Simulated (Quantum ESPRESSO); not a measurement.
Si:

```
Si
1.0
     3.83132    0.00000    0.00000
    -1.91566    3.31802    0.00000
     0.00000    0.00000    6.33262
Si
4
Direct
  0.66667 0.33333 0.93699
  0.33333 0.66667 0.43699
  0.66667 0.33333 0.56301
  0.33333 0.66667 0.06301
```

This isn't the form of Si at room conditions, which is diamond.

Base run:

```yaml
Program: Quantum ESPRESSO 7.5
Functional: BLYP
Potentials_or_basis: GBRV 1.5 PBE
Cutoff: 612 eV
Density_cutoff: 4898 eV
k_mesh: 10 × 10 × 4, shifted
Occupations: fermi-dirac, width 0.05 eV
Spin: no spin polarisation
```

Its results: pressure 4.9 GPa; electronic dielectric tensor (diagonal) 12.15, 12.15, 13.14.

Question: The run is repeated on the same cell with these changes: functional from BLYP to WC. What comes out?

Answer: Pressure -0.1 GPa; electronic dielectric tensor (diagonal) 13.44, 13.44, 14.62.

WC binds more tightly than BLYP, so the same cell stands under less pressure.

Caveats: the potentials were made for another functional, which shifts forces and pressure; the cell is more than 3 GPa from zero pressure, which shifts response properties (some runs).

Timing: of two timed runs behind this (inputs of 4 atoms), the shorter took 3.9 min of wall time and the longer 4 min, on one thread of Arm Neoverse V1. The hosts were shared with other jobs, which can slow a run.
